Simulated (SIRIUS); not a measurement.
# TaRu (Cmmm) in SIRIUS: notebook

One crystal, TaRu, is run at these levels: PBE; tasks: single point.

All numbers are computed with SIRIUS 7.10.0; they aren't measurements. Logs are shortened: lines on timing, memory, paths and dates and some standing lists are left out, and cuts for length are marked. The log counts tension as positive stress, the text compression.

## 1. The structure

It takes space group Cmmm (No. 65, orthorhombic). Conventional cell: a = 3.308 Å, b = 4.683 Å, c = 4.162 Å, α = 90.00°, β = 90.00°, γ = 90.00°. Ta (site symmetry mmm) is surrounded by 4 Ru at 2.66 Å and 4 Ta at 2.87 Å. Ru (site symmetry mmm) is surrounded by 4 Ta at 2.66 Å and 4 Ru at 2.87 Å.

The cell comes from a database or a generator and needn't be the stable form of this composition.

## 2. Single point, PBE

Input file sirius.json:

```json
{
  "control": {
    "processing_unit": "cpu",
    "verbosity": 2,
    "num_bands_to_print": 23,
    "print_forces": true,
    "print_stress": true
  },
  "parameters": {
    "electronic_structure_method": "pseudopotential",
    "xc_functionals": ["XC_GGA_X_PBE", "XC_GGA_C_PBE"],
    "gk_cutoff": 9.2,
    "pw_cutoff": 18.4,
    "ngridk": [7, 7, 5],
    "shiftk": [0, 0, 0],
    "smearing": "fermi_dirac",
    "smearing_width": 0.0018374661,
    "num_bands": 23,
    "num_mag_dims": 0,
    "num_dft_iter": 100,
    "energy_tol": 1e-08,
    "density_tol": 1e-06
  },
  "iterative_solver": {
    "type": "davidson",
    "min_tolerance": 1e-09,
    "tolerance_scale": [0.1, 0.25]
  },
  "mixer": {
    "type": "anderson",
    "beta": 0.7,
    "max_history": 8
  },
  "settings": {
    "tol_ne": 1e-10,
    "pseudo_grid_cutoff": 6.5
  },
  "unit_cell": {
    "lattice_vectors": [
      [3.125837556718, -4.425007259863, 0.0],
      [3.125837556718, 4.425007259863, 0.0],
      [0.0, 0.0, 7.865839484843]
    ],
    "atom_coordinate_units": "lattice",
    "atom_types": ["Ta", "Ru"],
    "atom_files": {
      "Ru": "Ru.json",
      "Ta": "Ta.json"
    },
    "atoms": {
      "Ta": [
        [0.5, 0.5, 0.5]
      ],
      "Ru": [
        [0.0, 0.0, 0.0]
      ]
    }
  }
}
```

Potentials or basis: PseudoDojo 0.4.1 PBE standard (scalar relativistic).

Started as:

```bash
$ upf_to_json Ru.upf
$ upf_to_json Ta.upf
$ OMP_NUM_THREADS=1 sirius.scf --input=sirius.json --output=out.json --task=0
```

Output:

```text
[info] SIRIUS version : 7.10.0
[info] number of MPI ranks           : 1
[info] MPI grid                      : 1 1
[info] maximum number of OMP threads : 1
[fft] FFT context for density and potential
[fft] =====================================
[fft]   comm size                             : 1
[fft]   plane wave cutoff                     : 18.4
[fft]   grid size                             : 36 36 50   total : 64800
[fft]   grid limits                           : -17 18   -17 18   -24 25
[fft]   number of G-vectors within the cutoff : 11407
[fft]   local number of G-vectors             : 11407
[fft]   number of G-shells                    : 3155
[fft] FFT context for coarse grid
[fft] =====================================
[fft]   comm size                             : 1
[fft]   plane wave cutoff                     : 18.4
[fft]   grid size                             : 36 36 50   total : 64800
[fft]   grid limits                           : -17 18   -17 18   -24 25
[fft]   number of G-vectors within the cutoff : 11407
[fft]   local number of G-vectors             : 11407
[fft]   number of G-shells                    : 3155
[unit cell] lattice vectors
[unit cell]   a1 :       3.1258375567     -4.4250072599      0.0000000000
[unit cell]   a2 :       3.1258375567      4.4250072599      0.0000000000
[unit cell]   a3 :       0.0000000000      0.0000000000      7.8658394848
[unit cell] reciprocal lattice vectors
[unit cell]   b1 :       1.0050402801     -0.7099632767      0.0000000000
[unit cell]   b2 :       1.0050402801      0.7099632767     -0.0000000000
[unit cell]   b3 :      -0.0000000000      0.0000000000      0.7987939900
[unit cell] unit cell volume :       217.59828482 [a.u.^3]
[unit cell] 1/sqrt(omega)    :         0.06779104
[unit cell] MT volume        :         0.00000000 ( 0.00%)
[unit cell] IT volume        :       217.59828482 (100.00%)
[unit cell] number of atom types : 2
[unit cell] type id : 0 symbol : Ta mt_radius :  14.490000 num_atoms : 1
[unit cell] type id : 1 symbol : Ru mt_radius :  15.830000 num_atoms : 1
[unit cell] total number of atoms : 2
[unit cell] number of symmetry classes : 2
[unit cell] number of PAW atoms : 0
[unit cell] atom id  type id  class id             position                      vector_field
[unit cell] ------------------------------------------------------------------------------------------
[unit cell]      0        0        0      0.50000   0.50000   0.50000      0.00000   0.00000   0.00000
[unit cell]      1        1        1      0.00000   0.00000   0.00000      0.00000   0.00000   0.00000
[unit cell] atom id         position (Cartesian, a.u.)
[unit cell] ---------------------------------------------
[unit cell]      0       3.125838    0.000000    3.932920
[unit cell]      1       0.000000    0.000000    0.000000
[unit cell] class id : 0 atom id : 0
[unit cell] class id : 1 atom id : 1
[unit cell] minimum bond length:     5.023815
[unit cell] total number of pseudo wave-functions: 20
[sym] space group number   : 65
[... 336 lines left out ...]
[find] Total energy                   :    -166.19366026 (Ha),    -332.38732051 (Ry)
[find] Free energy (E-TS)             :    -166.19454838 (Ha),    -332.38909677 (Ry)
[find] band gap (eV)                  :       0.00000000
[find] Efermi                         :       0.75482272
[find] iteration : 12, RMS : 5.513802420922e-08, energy difference : -2.443499624860e-09
[find] Hartree energy of density residual : 1.477499532227e-12
[find] bands are converged : true
[find] iterative solver converged : true
[find] converged after 13 SCF iterations!
[find] Charges and magnetic moments
[find] --------------------------------------------------------------------------------
[find] total charge          : 29.000000
[find] Energy
[find] --------------------------------------------------------------------------------
[find] valence_eval_sum               :      -6.84219011
[find] <rho|V^{XC}>                   :     -24.21075754
[find] <rho|E^{XC}>                   :     -31.87074569
[find] <mag|B^{XC}>                   :       0.00000000
[find] <rho|V^{H}>                    :      47.97712012
[find] one-electron contribution      :     -30.60855269 (Ha),     -61.21710538 (Ry)
[find] hartree contribution           :      23.98856006
[find] xc contribution                :     -31.87074569
[find] ewald contribution             :    -127.70292475
[find] PAW contribution               :       0.00000000
[find] smearing (-TS)                 :      -0.00088813
[find] SCF correction                 :       0.00000282
[find] Total energy                   :    -166.19366026 (Ha),    -332.38732051 (Ry)
[find] Free energy (E-TS)             :    -166.19454838 (Ha),    -332.38909677 (Ry)
[find] band gap (eV)                  :       0.00000000
[find] Efermi                         :       0.75482272
[ground_state] === stress tensor components [kbar] ===
[ground_state] === stress_kin ===
[ground_state] -44932.236512    0.000000    0.000000
[ground_state]     0.000000-44928.615321    0.000000
[ground_state]     0.000000    0.000000-44675.434765
[ground_state] === stress_har ===
[ground_state] -11458.564354    0.000000    0.000000
[ground_state]     0.000000-9874.706424    0.000000
[ground_state]     0.000000    0.000000-11101.162772
[ground_state] === stress_ewald ===
[ground_state] 56703.181481   -0.000000    0.000000
[ground_state]    -0.00000060748.451675    0.000000
[ground_state]     0.000000    0.00000055212.837607
[ground_state] === stress_vloc ===
[ground_state] 12672.144013   -0.000000    0.000000
[ground_state]    -0.000000 7150.228844    0.000000
[ground_state]     0.000000    0.00000013531.160505
[ground_state] === stress_xc ===
[ground_state] -9969.697568    0.000000    0.000000
[ground_state]     0.000000-9960.501864    0.000000
[ground_state]     0.000000    0.000000-9972.920570
[ground_state] === stress_core ===
[ground_state] 20295.998120   -0.000000    0.000000
[ground_state]    -0.00000020305.659311    0.000000
[ground_state]     0.000000    0.00000020285.031775
[ground_state] === stress_nonloc ===
[ground_state] -23324.594879    0.000000    0.000000
[ground_state]     0.000000-23429.392270    0.000000
[ground_state]     0.000000    0.000000-23268.045491
[ground_state] === stress_us_nl ===
[ground_state] -23324.594879    0.000000    0.000000
[ground_state]     0.000000-23429.392270    0.000000
[ground_state]     0.000000    0.000000-23268.045491
[ground_state] === stress_total ===
[ground_state]   -13.769699   -0.000000    0.000000
[ground_state]    -0.000000   11.123951    0.000000
[ground_state]     0.000000    0.000000   11.466289
[ground_state] ==== total Forces in Ha/bohr =====
[ground_state] atom:    0, force:       0.0000000      0.0000000      0.0000000
[ground_state] atom:    1, force:       0.0000000      0.0000000      0.0000000
[ground_state] ==== ultrasoft contribution from Qij =====
[ground_state] atom:    0, force:       0.0000000      0.0000000      0.0000000
[ground_state] atom:    1, force:       0.0000000      0.0000000      0.0000000
[ground_state] ==== non-local contribution from Beta-projector =====
[ground_state] atom:    0, force:       0.0000000      0.0000000      0.0000000
[ground_state] atom:    1, force:       0.0000000      0.0000000      0.0000000
[ground_state] ==== contribution from local potential =====
[ground_state] atom:    0, force:       0.0000000      0.0000000      0.0000000
[ground_state] atom:    1, force:       0.0000000      0.0000000      0.0000000
[ground_state] ==== contribution from core density =====
[ground_state] atom:    0, force:       0.0000000      0.0000000      0.0000000
[ground_state] atom:    1, force:       0.0000000      0.0000000      0.0000000
[ground_state] ==== Ewald forces from ions =====
[ground_state] atom:    0, force:       0.0000000      0.0000000      0.0000000
[ground_state] atom:    1, force:       0.0000000      0.0000000      0.0000000
[~DFT_ground_state] local op. applied: 33758
[~DFT_ground_state] evp. work count: 5962.67
[~DFT_ground_state] number of iterative solver steps: 1996
```

It took 70 s on 1 thread of Arm Neoverse V2, shared host; peak memory 0.47 GiB.

Results:

* Free energy: -4522.3840 eV
* Pressure: -0.3 GPa
* Band gap on the k mesh: none (metal or under the smearing width)

## 3. Single point, PBE

sirius.json is that of step 2.

Potentials or basis: SPMS 1.0 PBE (norm-conserving).

Started as:

```bash
$ upf_to_json 44_Ru_16_2.3_2.5_pbe_n_v1.0.upf
$ upf_to_json 73_Ta_13_2.2_2.6_pbe_n_v1.0.upf
$ OMP_NUM_THREADS=1 sirius.scf --input=sirius.json --output=out.json --task=0
```

Output:

```text
[info] SIRIUS version : 7.10.0
[info] number of MPI ranks           : 1
[info] MPI grid                      : 1 1
[info] maximum number of OMP threads : 1
[fft] FFT context for density and potential
[fft] =====================================
[fft]   comm size                             : 1
[fft]   plane wave cutoff                     : 18.4
[fft]   grid size                             : 36 36 50   total : 64800
[fft]   grid limits                           : -17 18   -17 18   -24 25
[fft]   number of G-vectors within the cutoff : 11407
[fft]   local number of G-vectors             : 11407
[fft]   number of G-shells                    : 3155
[fft] FFT context for coarse grid
[fft] =====================================
[fft]   comm size                             : 1
[fft]   plane wave cutoff                     : 18.4
[fft]   grid size                             : 36 36 50   total : 64800
[fft]   grid limits                           : -17 18   -17 18   -24 25
[fft]   number of G-vectors within the cutoff : 11407
[fft]   local number of G-vectors             : 11407
[fft]   number of G-shells                    : 3155
[unit cell] lattice vectors
[unit cell]   a1 :       3.1258375567     -4.4250072599      0.0000000000
[unit cell]   a2 :       3.1258375567      4.4250072599      0.0000000000
[unit cell]   a3 :       0.0000000000      0.0000000000      7.8658394848
[unit cell] reciprocal lattice vectors
[unit cell]   b1 :       1.0050402801     -0.7099632767      0.0000000000
[unit cell]   b2 :       1.0050402801      0.7099632767     -0.0000000000
[unit cell]   b3 :      -0.0000000000      0.0000000000      0.7987939900
[unit cell] unit cell volume :       217.59828482 [a.u.^3]
[unit cell] 1/sqrt(omega)    :         0.06779104
[unit cell] MT volume        :         0.00000000 ( 0.00%)
[unit cell] IT volume        :       217.59828482 (100.00%)
[unit cell] number of atom types : 2
[unit cell] type id : 0 symbol : Ta mt_radius :  14.510000 num_atoms : 1
[unit cell] type id : 1 symbol : Ru mt_radius :  15.930000 num_atoms : 1
[unit cell] total number of atoms : 2
[unit cell] number of symmetry classes : 2
[unit cell] number of PAW atoms : 0
[unit cell] atom id  type id  class id             position                      vector_field
[unit cell] ------------------------------------------------------------------------------------------
[unit cell]      0        0        0      0.50000   0.50000   0.50000      0.00000   0.00000   0.00000
[unit cell]      1        1        1      0.00000   0.00000   0.00000      0.00000   0.00000   0.00000
[unit cell] atom id         position (Cartesian, a.u.)
[unit cell] ---------------------------------------------
[... 353 lines left out ...]
[find] one-electron contribution      :     -31.45432025 (Ha),     -62.90864050 (Ry)
[find] hartree contribution           :      24.44713909
[find] xc contribution                :     -31.65045799
[find] ewald contribution             :    -127.70292475
[find] PAW contribution               :       0.00000000
[find] smearing (-TS)                 :      -0.00088989
[find] SCF correction                 :       0.00001010
[find] Total energy                   :    -166.36055379 (Ha),    -332.72110759 (Ry)
[find] Free energy (E-TS)             :    -166.36144368 (Ha),    -332.72288737 (Ry)
[find] band gap (eV)                  :       0.00000000
[find] Efermi                         :       0.75142609
[ground_state] === stress tensor components [kbar] ===
[ground_state] === stress_kin ===
[ground_state] -43566.155382    0.000000    0.000000
[ground_state]     0.000000-43514.506766    0.000000
[ground_state]     0.000000    0.000000-43339.167181
[ground_state] === stress_har ===
[ground_state] -11664.025107    0.000000    0.000000
[ground_state]     0.000000-10060.606534    0.000000
[ground_state]     0.000000    0.000000-11329.837094
[ground_state] === stress_ewald ===
[ground_state] 56703.181481   -0.000000    0.000000
[ground_state]    -0.00000060748.451675    0.000000
[ground_state]     0.000000    0.00000055212.837607
[ground_state] === stress_vloc ===
[ground_state] -4325.397573    0.000000    0.000000
[ground_state]     0.000000-9911.229091    0.000000
[ground_state]     0.000000    0.000000-3377.976507
[ground_state] === stress_xc ===
[ground_state] -9464.184323    0.000000    0.000000
[ground_state]     0.000000-9455.280100    0.000000
[ground_state]     0.000000    0.000000-9467.384605
[ground_state] === stress_core ===
[ground_state] 19527.879460   -0.000000    0.000000
[ground_state]    -0.00000019536.380657    0.000000
[ground_state]     0.000000    0.00000019517.915539
[ground_state] === stress_nonloc ===
[ground_state] -7225.442314    0.000000    0.000000
[ground_state]     0.000000-7332.057529    0.000000
[ground_state]     0.000000    0.000000-7205.469917
[ground_state] === stress_us_nl ===
[ground_state] -7225.442314    0.000000    0.000000
[ground_state]     0.000000-7332.057529    0.000000
[ground_state]     0.000000    0.000000-7205.469917
[ground_state] === stress_total ===
[ground_state]   -14.143757   -0.000000    0.000000
[ground_state]    -0.000000   11.152312    0.000000
[ground_state]     0.000000    0.000000   10.917842
[ground_state] ==== total Forces in Ha/bohr =====
[ground_state] atom:    0, force:       0.0000000      0.0000000      0.0000000
[ground_state] atom:    1, force:       0.0000000      0.0000000      0.0000000
[ground_state] ==== ultrasoft contribution from Qij =====
[ground_state] atom:    0, force:       0.0000000      0.0000000      0.0000000
[ground_state] atom:    1, force:       0.0000000      0.0000000      0.0000000
[ground_state] ==== non-local contribution from Beta-projector =====
[ground_state] atom:    0, force:       0.0000000      0.0000000      0.0000000
[ground_state] atom:    1, force:       0.0000000      0.0000000      0.0000000
[ground_state] ==== contribution from local potential =====
[ground_state] atom:    0, force:       0.0000000      0.0000000      0.0000000
[ground_state] atom:    1, force:       0.0000000      0.0000000      0.0000000
[ground_state] ==== contribution from core density =====
[ground_state] atom:    0, force:       0.0000000      0.0000000      0.0000000
[ground_state] atom:    1, force:       0.0000000      0.0000000      0.0000000
[ground_state] ==== Ewald forces from ions =====
[ground_state] atom:    0, force:       0.0000000      0.0000000      0.0000000
[ground_state] atom:    1, force:       0.0000000      0.0000000      0.0000000
[~DFT_ground_state] local op. applied: 31874
[~DFT_ground_state] evp. work count: 5688.07
[~DFT_ground_state] number of iterative solver steps: 1770
```

Wall time 66 s (1 thread of Arm Neoverse V2, shared host); peak memory 0.47 GiB.

Results:

- Free energy: -4526.9255 eV
- Pressure: -0.3 GPa
- Band gap on the k mesh: none (metal or under the smearing width)

Spin-orbit coupling is left out, which matters for the levels of Ta.

(Part 1 of 2 ends here.)
